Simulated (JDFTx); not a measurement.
Runs of JDFTx 1.7.0 (patched build) on AlP. Symmetry: F-43m, No. 216, cubic system. The conventional cell has a = 5.451 Å, b = 5.451 Å, c = 5.451 Å, α = 90.00°, β = 90.00°, γ = 90.00°. Around P (site symmetry -43m) lie 4 Al at 2.36 Å. Al (site symmetry -43m) is surrounded by 4 P at 2.36 Å. 

```tsv
task	level	potentials or basis	cell	k mesh	cutoff (eV)	SCF threshold on the energy	further solve for the empty bands	mesh quality	gap on the mesh (eV)	pressure (GPa)	V0 of scaled cells (Å³/atom)	B0 (GPa)
equation of state	LDA	PseudoDojo-SR-LDA-0.4.1-standard	as given	8 × 8 × 8	653	1e-09 Ha	-	not flagged	-	-	(b)	89
equation of state	PBEsol	PseudoDojo-SR-PBEsol-0.4.1-standard	as given	8 × 8 × 8	599	1e-09 Ha	-	not flagged	-	-	20.45	(a)
single point	HSE03(Libxc)	PseudoDojo-SR-PBE-0.5-standard	as given	4 × 4 × 4	490	1e-07 Ha	yes	coarse	2.38	(c)	-	-
relaxation of cell and atoms	PBE+D2	PseudoDojo-SR-PBE-0.5-standard	relaxed	8 × 8 × 8	599	1e-09 Ha	no	not flagged	1.55	0.0	-	-
equation of state	RPBE	PseudoDojo-SR-PBE-0.5-standard	as given	8 × 8 × 8	599	1e-09 Ha	-	not flagged	-	-	21.03	80
```

Alike in all rows: no spin polarisation; smearing fermi-dirac 0.05 eV.

Estimate the missing entries.

(a) 87; (b) 19.98; (c) 2.1.

Caveats: some runs use coarse meshes; the potentials were made for another functional, which shifts forces and pressure (some runs); the empty levels aren't tightly converged (some runs); the hybrid runs on potentials with a model core (some runs).

A k mesh can miss the band edges.

Wall times with 2 atoms in the input, where recorded: PBE+D2 cell relaxation, 46 s; HSE03 single point, 19 min. They ran on one thread of Intel Xeon Platinum 8488C (Sapphire Rapids). Launch command: `jdftx -c 1 -i AlP.in -o AlP.out`. The times give a sense of scale, and aren't a controlled comparison. The hosts were shared with other jobs.
